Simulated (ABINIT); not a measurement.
# InTe (Fm-3m) in ABINIT: settings compared

Aim: see how the results for InTe move with the level of theory and the settings. Levels: PBE, LDA, PBEsol. Tasks: single point.

All numbers are computed with ABINIT 10.8.3 (patched build); they aren't measurements. Logs are shortened: lines on timing, memory, paths and dates and some standing lists are left out, and cuts for length are marked. The log counts tension as positive stress, the text compression.

## 1. The structure

It takes space group Fm-3m (No. 225, cubic). The conventional cell has a = 6.160 Å, b = 6.160 Å, c = 6.160 Å, α = 90.00°, β = 90.00°, γ = 90.00°. Te (site symmetry m-3m) has 6 In at 3.08 Å as nearest neighbours. In (site symmetry m-3m) has 6 Te at 3.08 Å as nearest neighbours.

## 2. Single point, PBE

run.abi

```
# Pseudopotentials
pp_dirpath "./"
pseudos "Te.GGA_PBE-JTH.xml, In.GGA_PBE-JTH.xml"

# Structure
acell 8.231227049 8.231227049 8.231227049
rprim
     0.0000000000     0.7071067812     0.7071067812
     0.7071067812     0.0000000000     0.7071067812
     0.7071067812     0.7071067812     0.0000000000
ntypat 2
znucl 52 49
natom 2
typat 1 2
xred
     0.5000000000     0.5000000000     0.5000000000
     0.0000000000     0.0000000000     0.0000000000

# Plane-wave basis
ecut 26.0
pawecutdg 48.0
pawxcdev 0

# k points
kptopt 1
ngkpt 8 8 8
nshiftk 1
shiftk 0.0 0.0 0.0

# Exchange and correlation
ixc 11

# Bands and occupations
nband 14
occopt 3
tsmear 0.05 eV

# SCF cycle
nstep 100
tolvrs 1.0e-9

# Output
iomode 3
prtwf 0
prtden 0
prteig 0
prtebands 0
enunit 2
```

Potentials or basis: JTH PAW PBE v2.0.

Launch:

```sh
> abinit run.abi > log 2>&1
```

run.abo:

```text
.Version 10.8.3 of ABINIT
 Symmetries : space group Fm -3 m (#225); Bravais cF (face-center cubic)
================================================================================
 Values of the parameters that define the memory need of the present run
     intxc =       0    ionmov =       0      iscf =      17    lmnmax =      18
     lnmax =       6     mgfft =      40  mpssoang =       3    mqgrid =    3001
     natom =       2  nloc_mem =       2    nspden =       1   nspinor =       1
    nsppol =       1      nsym =      48    n1xccc =       1    ntypat =       2
    occopt =       3   xclevel =       2
       mpw =        2533          nfft =       64000          nkpt =          29
 PAW method is used; the additional fine FFT grid is defined by:
   mgfftf=        54    nfftf =    157464
================================================================================
================================================================================

--------------------------------------------------------------------------------
------------- Echo of variables that govern the present computation ------------
--------------------------------------------------------------------------------
 -outvars: echo values of preprocessed input variables --------
            acell      8.2312270490E+00  8.2312270490E+00  8.2312270490E+00 Bohr
              amu      1.27600000E+02  1.14820000E+02
             ecut      2.60000000E+01 Hartree
           enunit           2
              ixc          11
         kptrlatt        8    0    0      0    8    0      0    0    8
          kptrlen      6.58498164E+01
            natom           2
            nband          14
            ngfft          40      40      40
          ngfftdg          54      54      54
             nkpt          29
            nstep         100
             nsym          48
           ntypat           2
           occopt           3
        pawecutdg      4.80000000E+01 Hartree
         pawxcdev           0
           prtden           0
        prtebands           0
           prteig           0
            prtwf           0
            rprim      0.0000000000E+00  7.0710678120E-01  7.0710678120E-01
                       7.0710678120E-01  0.0000000000E+00  7.0710678120E-01
                       7.0710678120E-01  7.0710678120E-01  0.0000000000E+00
          spgroup         225
           tolvrs      1.00000000E-09
           tsmear      1.83746611E-03 Hartree
            typat      1  2
           useylm           1
           xangst      3.0799999980E+00  3.0799999980E+00  3.0799999980E+00
                       0.0000000000E+00  0.0000000000E+00  0.0000000000E+00
            xcart      5.8203564639E+00  5.8203564639E+00  5.8203564639E+00
                       0.0000000000E+00  0.0000000000E+00  0.0000000000E+00
             xred      5.0000000000E-01  5.0000000000E-01  5.0000000000E-01
                       0.0000000000E+00  0.0000000000E+00  0.0000000000E+00
            znucl       52.00000   49.00000

[... 136 lines left out ...]
 frms,max,avg= 0.0000000E+00 0.0000000E+00   0.000E+00  0.000E+00  0.000E+00 h/b

 cartesian forces (eV/Angstrom) at end:
    1     -0.00000000000000    -0.00000000000000    -0.00000000000000
    2     -0.00000000000000    -0.00000000000000    -0.00000000000000
 frms,max,avg= 0.0000000E+00 0.0000000E+00   0.000E+00  0.000E+00  0.000E+00 e/A
 length scales=  8.231227049000  8.231227049000  8.231227049000 bohr
              =  4.355777769144  4.355777769144  4.355777769144 angstroms
 Fermi (or HOMO) energy (hartree) =  -0.04180   Average Vxc (hartree)=  -0.35668
 Eigenvalues (hartree) for nkpt=  29  k points:
 kpt#   1, nband= 14, wtk=  0.00195, kpt=  0.0000  0.0000  0.0000 (reduced coord)
  -0.58644   -0.58644   -0.58557   -0.58557   -0.58557   -0.50969   -0.12705   -0.10557
  -0.10557   -0.10557    0.15594    0.15602    0.15751    0.16114
      occupation numbers for kpt#   1
   2.00000    2.00000    2.00000    2.00000    2.00000    2.00000    2.00000    2.00000
   2.00000    2.00000    0.00000    0.00000    0.00000    0.00000
 prteigrs : prtvol=0 or 1, do not print more k-points.

 Fermi (or HOMO) energy (eV) =  -1.13755   Average Vxc (eV)=  -9.70580
 Eigenvalues (   eV  ) for nkpt=  29  k points:
 kpt#   1, nband= 14, wtk=  0.00195, kpt=  0.0000  0.0000  0.0000 (reduced coord)
 -15.95784  -15.95784  -15.93405  -15.93405  -15.93405  -13.86935   -3.45726   -2.87281
  -2.87281   -2.87281    4.24335    4.24557    4.28619    4.38487
 prteigrs : prtvol=0 or 1, do not print more k-points.

--- !EnergyTerms
iteration_state     : {dtset: 1, }
comment             : Components of total free energy in Hartree
kinetic             :  1.64414238975116E+01
hartree             :  2.32443961024471E+01
xc                  : -1.16373517113365E+01
Ewald energy        : -4.76729845545102E+01
psp_core            :  6.54353032405893E+00
local_psp           : -6.31206093316114E+01
PAW spherical_terms :  9.82111183133807E+00
internal            : -6.63804834421024E+01
'-kT*entropy'       : -4.01227765357677E-04
total_energy        : -6.63808846698677E+01
total_energy_eV     : -1.80631589210169E+03
...

--- !EnergyTermsDC
iteration_state     : {dtset: 1, }
comment             : '"Double-counting" decomposition of free energy'
band_energy         : -7.98636378926154E+00
Ewald energy        : -4.76729845545102E+01
psp_core            :  6.54353032405893E+00
xc_dc               : -2.71341731066061E+01
PAW spherical_terms :  9.86950799273195E+00
internal            : -6.63804831335869E+01
'-kT*entropy'       : -4.01227765357677E-04
total_energy_dc     : -6.63808843613523E+01
total_energy_dc_eV  : -1.80631588370656E+03
...

--- !EnergyTermsWithPAWCore
iteration_state     : {dtset: 1, }
comment             : 'Components of total free energy, including PAW core contributions'
Total energy        : -1.26763398035142E+04
Total energy DC     : -1.26763398032057E+04
Total energy (eV)   : -3.44940778578728E+05
Total energy DC (eV): -3.44940778570332E+05
...

 Cartesian components of stress tensor (hartree/bohr^3)
  sigma(1 1)= -9.21498229E-05  sigma(3 2)=  0.00000000E+00
  sigma(2 2)= -9.21498229E-05  sigma(3 1)=  0.00000000E+00
  sigma(3 3)= -9.21498229E-05  sigma(2 1)=  0.00000000E+00

-Cartesian components of stress tensor (GPa)         [Pressure=  2.7111E+00 GPa]
- sigma(1 1)= -2.71114139E+00  sigma(3 2)=  0.00000000E+00
- sigma(2 2)= -2.71114139E+00  sigma(3 1)=  0.00000000E+00
- sigma(3 3)= -2.71114139E+00  sigma(2 1)=  0.00000000E+00

== END DATASET(S) ==============================================================
================================================================================

 -outvars: echo values of variables after computation  --------
            acell      8.2312270490E+00  8.2312270490E+00  8.2312270490E+00 Bohr
           etotal     -6.6380884361E+01
            fcart     -0.0000000000E+00 -0.0000000000E+00 -0.0000000000E+00
                      -0.0000000000E+00 -0.0000000000E+00 -0.0000000000E+00
            rprim      0.0000000000E+00  7.0710678120E-01  7.0710678120E-01
                       7.0710678120E-01  0.0000000000E+00  7.0710678120E-01
                       7.0710678120E-01  7.0710678120E-01  0.0000000000E+00
           strten     -9.2149822863E-05 -9.2149822863E-05 -9.2149822863E-05
                       0.0000000000E+00  0.0000000000E+00  0.0000000000E+00
           xangst      3.0799999980E+00  3.0799999980E+00  3.0799999980E+00
                       0.0000000000E+00  0.0000000000E+00  0.0000000000E+00
             xred      5.0000000000E-01  5.0000000000E-01  5.0000000000E-01
                       0.0000000000E+00  0.0000000000E+00  0.0000000000E+00
 Calculation completed.
```

Run time: 24 s. Hardware: 1 thread of Intel Xeon 6975P-C (Granite Rapids), shared host; peak memory 0.14 GiB.

Results:

```
Free energy                                           : -1806.3159 eV
Pressure                                              : 2.7 GPa
Band gap on the k mesh                                : none (metal or under the smearing width)
Valence electrons inside the program's atomic spheres : Te 3.14; In 11.09
```

## 3. Single point, LDA

Edit run.abi of step 2 so:

```diff
@@ -21,3 +21,2 @@
 pawecutdg 48.0
-pawxcdev 0
 
@@ -30,3 +29,3 @@
 # Exchange and correlation
-ixc 11
+ixc 7
```

Potentials or basis: JTH PAW PBE v2.0.

Launch:

```sh
> abinit run.abi > log 2>&1
```

run.abo:

```text
.Version 10.8.3 of ABINIT
 Symmetries : space group Fm -3 m (#225); Bravais cF (face-center cubic)
================================================================================
 Values of the parameters that define the memory need of the present run
     intxc =       0    ionmov =       0      iscf =      17    lmnmax =      18
     lnmax =       6     mgfft =      40  mpssoang =       3    mqgrid =    3001
     natom =       2  nloc_mem =       2    nspden =       1   nspinor =       1
    nsppol =       1      nsym =      48    n1xccc =       1    ntypat =       2
    occopt =       3   xclevel =       1
       mpw =        2533          nfft =       64000          nkpt =          29
 PAW method is used; the additional fine FFT grid is defined by:
   mgfftf=        54    nfftf =    157464
================================================================================
================================================================================

--------------------------------------------------------------------------------
------------- Echo of variables that govern the present computation ------------
--------------------------------------------------------------------------------
 -outvars: echo values of preprocessed input variables --------
            acell      8.2312270490E+00  8.2312270490E+00  8.2312270490E+00 Bohr
              amu      1.27600000E+02  1.14820000E+02
             ecut      2.60000000E+01 Hartree
           enunit           2
              ixc           7
         kptrlatt        8    0    0      0    8    0      0    0    8
          kptrlen      6.58498164E+01
            natom           2
            nband          14
            ngfft          40      40      40
          ngfftdg          54      54      54
             nkpt          29
            nstep         100
             nsym          48
           ntypat           2
           occopt           3
        pawecutdg      4.80000000E+01 Hartree
           prtden           0
        prtebands           0
           prteig           0
            prtwf           0
            rprim      0.0000000000E+00  7.0710678120E-01  7.0710678120E-01
                       7.0710678120E-01  0.0000000000E+00  7.0710678120E-01
                       7.0710678120E-01  7.0710678120E-01  0.0000000000E+00
          spgroup         225
           tolvrs      1.00000000E-09
           tsmear      1.83746611E-03 Hartree
            typat      1  2
           useylm           1
           xangst      3.0799999980E+00  3.0799999980E+00  3.0799999980E+00
                       0.0000000000E+00  0.0000000000E+00  0.0000000000E+00
            xcart      5.8203564639E+00  5.8203564639E+00  5.8203564639E+00
                       0.0000000000E+00  0.0000000000E+00  0.0000000000E+00
             xred      5.0000000000E-01  5.0000000000E-01  5.0000000000E-01
                       0.0000000000E+00  0.0000000000E+00  0.0000000000E+00
            znucl       52.00000   49.00000

================================================================================

 chkinp: Checking input parameters for consistency.

================================================================================
== DATASET  1 ==================================================================

--- !DatasetInfo
iteration_state: {dtset: 1, }
dimensions: {natom: 2, nkpt: 29, mband: 14, nsppol: 1, nspinor: 1, nspden: 1, mpw: 2533, }
cutoff_energies: {ecut:  26.0, pawecutdg:  48.0, }
electrons: {nelect:   1.90000000E+01, charge:   0.00000000E+00, occopt:   3.00000000E+00, tsmear:   1.83746611E-03, }
meta: {optdriver: 0, ionmov: 0, optcell: 0, iscf: 17, paral_kgb: 0, }
...

[... 93 lines left out ...]
force_length_stats: {min:   0.00000000E+00, max:   0.00000000E+00, mean:   0.00000000E+00, }
...

 Integrated electronic density in atomic spheres:
 ------------------------------------------------
 Atom  Sphere_radius  Integrated_density
    1        2.31107          3.15147236
    2        2.50645         11.10976593

================================================================================

 ----iterations are completed or convergence reached----

 Mean square residual over all n,k,spin=   14.200E-07; max=  41.534E-05
 reduced coordinates (array xred) for    2 atoms
       0.500000000000      0.500000000000      0.500000000000
       0.000000000000      0.000000000000      0.000000000000
 rms dE/dt=  0.0000E+00; max dE/dt=  0.0000E+00; dE/dt below (all hartree)
    1       0.000000000000      0.000000000000      0.000000000000
    2       0.000000000000      0.000000000000      0.000000000000

 cartesian coordinates (angstrom) at end:
    1      3.07999999796203     3.07999999796203     3.07999999796203
    2      0.00000000000000     0.00000000000000     0.00000000000000

 cartesian forces (hartree/bohr) at end:
    1     -0.00000000000000    -0.00000000000000    -0.00000000000000
    2     -0.00000000000000    -0.00000000000000    -0.00000000000000
 frms,max,avg= 0.0000000E+00 0.0000000E+00   0.000E+00  0.000E+00  0.000E+00 h/b

 cartesian forces (eV/Angstrom) at end:
    1     -0.00000000000000    -0.00000000000000    -0.00000000000000
    2     -0.00000000000000    -0.00000000000000    -0.00000000000000
 frms,max,avg= 0.0000000E+00 0.0000000E+00   0.000E+00  0.000E+00  0.000E+00 e/A
 length scales=  8.231227049000  8.231227049000  8.231227049000 bohr
              =  4.355777769144  4.355777769144  4.355777769144 angstroms
 Fermi (or HOMO) energy (hartree) =  -0.05605   Average Vxc (hartree)=  -0.36598
 Eigenvalues (hartree) for nkpt=  29  k points:
 kpt#   1, nband= 14, wtk=  0.00195, kpt=  0.0000  0.0000  0.0000 (reduced coord)
  -0.59452   -0.59452   -0.59351   -0.59351   -0.59351   -0.52352   -0.14637   -0.11701
  -0.11701   -0.11701    0.14000    0.14001    0.14004    0.15124
      occupation numbers for kpt#   1
   2.00000    2.00000    2.00000    2.00000    2.00000    2.00000    2.00000    2.00000
   2.00000    2.00000    0.00000    0.00000    0.00000    0.00000
 prteigrs : prtvol=0 or 1, do not print more k-points.

 Fermi (or HOMO) energy (eV) =  -1.52517   Average Vxc (eV)=  -9.95884
 Eigenvalues (   eV  ) for nkpt=  29  k points:
 kpt#   1, nband= 14, wtk=  0.00195, kpt=  0.0000  0.0000  0.0000 (reduced coord)
 -16.17782  -16.17782  -16.15021  -16.15021  -16.15021  -14.24566   -3.98299   -3.18406
  -3.18406   -3.18406    3.80955    3.80990    3.81060    4.11538
 prteigrs : prtvol=0 or 1, do not print more k-points.

--- !EnergyTerms
iteration_state     : {dtset: 1, }
comment             : Components of total free energy in Hartree
kinetic             :  1.64450528272492E+01
hartree             :  2.31667669641918E+01
xc                  : -1.15404719386507E+01
Ewald energy        : -4.76729845545102E+01
psp_core            :  6.54353032405893E+00
local_psp           : -6.29809107867013E+01
PAW spherical_terms :  9.43565648227328E+00
internal            : -6.66033606820890E+01
'-kT*entropy'       : -3.89538818720825E-04
total_energy        : -6.66037502209077E+01
total_energy_eV     : -1.81238037269196E+03
...

--- !EnergyTermsDC
iteration_state     : {dtset: 1, }
comment             : '"Double-counting" decomposition of free energy'
band_energy         : -8.18421481464686E+00
Ewald energy        : -4.76729845545102E+01
psp_core            :  6.54353032405893E+00
xc_dc               : -2.69180168802099E+01
PAW spherical_terms :  9.62832944416977E+00
internal            : -6.66033564811382E+01
'-kT*entropy'       : -3.89538818720825E-04
total_energy_dc     : -6.66037460199570E+01
total_energy_dc_eV  : -1.81238025837827E+03
...

--- !EnergyTermsWithPAWCore
iteration_state     : {dtset: 1, }
comment             : 'Components of total free energy, including PAW core contributions'
Total energy        : -1.26656019140725E+04
Total energy DC     : -1.26656019098716E+04
Total energy (eV)   : -3.44648585721664E+05
Total energy DC (eV): -3.44648585607350E+05
...

 Cartesian components of stress tensor (hartree/bohr^3)
  sigma(1 1)=  5.29320225E-05  sigma(3 2)=  0.00000000E+00
  sigma(2 2)=  5.29320225E-05  sigma(3 1)=  0.00000000E+00
  sigma(3 3)=  5.29320225E-05  sigma(2 1)=  0.00000000E+00

-Cartesian components of stress tensor (GPa)         [Pressure= -1.5573E+00 GPa]
- sigma(1 1)=  1.55731387E+00  sigma(3 2)=  0.00000000E+00
- sigma(2 2)=  1.55731387E+00  sigma(3 1)=  0.00000000E+00
- sigma(3 3)=  1.55731387E+00  sigma(2 1)=  0.00000000E+00

== END DATASET(S) ==============================================================
================================================================================

 -outvars: echo values of variables after computation  --------
            acell      8.2312270490E+00  8.2312270490E+00  8.2312270490E+00 Bohr
           etotal     -6.6603746020E+01
            fcart     -0.0000000000E+00 -0.0000000000E+00 -0.0000000000E+00
                      -0.0000000000E+00 -0.0000000000E+00 -0.0000000000E+00
            rprim      0.0000000000E+00  7.0710678120E-01  7.0710678120E-01
                       7.0710678120E-01  0.0000000000E+00  7.0710678120E-01
                       7.0710678120E-01  7.0710678120E-01  0.0000000000E+00
           strten      5.2932022470E-05  5.2932022470E-05  5.2932022470E-05
                       0.0000000000E+00  0.0000000000E+00  0.0000000000E+00
           xangst      3.0799999980E+00  3.0799999980E+00  3.0799999980E+00
                       0.0000000000E+00  0.0000000000E+00  0.0000000000E+00
             xred      5.0000000000E-01  5.0000000000E-01  5.0000000000E-01
                       0.0000000000E+00  0.0000000000E+00  0.0000000000E+00
 Calculation completed.
```

Wall time 22 s (1 thread of Intel Xeon 6975P-C (Granite Rapids), shared host); peak memory 0.13 GiB.

Results:

```
Free energy                                           : -1812.3803 eV
Pressure                                              : -1.6 GPa
Band gap on the k mesh                                : none (metal or under the smearing width)
Valence electrons inside the program's atomic spheres : Te 3.15; In 11.11
```

Caveat: the PAW data sets were made with another functional, which shifts forces and pressure a little. The run has no spin-orbit coupling, so splittings on Te are missing.

## 4. Single point, PBEsol

Edit run.abi of step 3 so:

```diff
@@ -21,2 +21,3 @@
 pawecutdg 48.0
+pawxcdev 0
 
@@ -29,3 +30,3 @@
 # Exchange and correlation
-ixc 7
+ixc -116133
```

Launch:

```sh
> abinit run.abi > log 2>&1
```

Wall time 26 s (1 thread of Intel Xeon 6975P-C (Granite Rapids), shared host); peak memory 0.15 GiB.

Results (log left out):

* Free energy: -1806.8239 eV
* Pressure: -0.2 GPa
* Band gap on the k mesh: none (metal or under the smearing width)
* Valence electrons inside the program's atomic spheres: Te 3.14; In 11.09

Levels at points of the mesh, in eV from the Fermi level:
```tsv
k point	band 7	band 8	band 9	band 10	band 11	band 12
(0.00, 0.00, 0.00)	-2.36	-1.71	-1.71	-1.71	5.36	5.36
(0.50, 0.00, 0.00)	-7.10	-1.45	-1.45	0.96	1.83	1.83
(0.50, 0.50, 0.00)	-5.38	-4.16	-3.37	-3.37	2.61	6.90
```

Caveat: the PAW data sets were made with another functional, which shifts forces and pressure a little. Spin-orbit coupling is left out, which matters for the levels of Te.

## 5. Summary

```csv
level,gap on the mesh (eV),pressure (GPa)
PBE,none,2.7
LDA,none,-1.6
PBEsol,none,-0.2
```

Alike in all rows: task single point; potentials or basis JTH PAW PBE v2.0; no spin polarisation; cell as given; k mesh 8 × 8 × 8; cutoff (eV) 707; smearing fermi-dirac 0.05 eV.

Every run on the cell as given and a fine mesh finds a metal. The pressure there spans -1.6 GPa (LDA) to 2.7 GPa (PBE); a positive pressure means that this level wants a larger cell, a negative one a smaller.

Caveats: the PAW data sets were made with another functional, which shifts forces and pressure a little (some runs).

Total energies depend on the potentials used, so only differences within one code and one set of settings carry meaning.
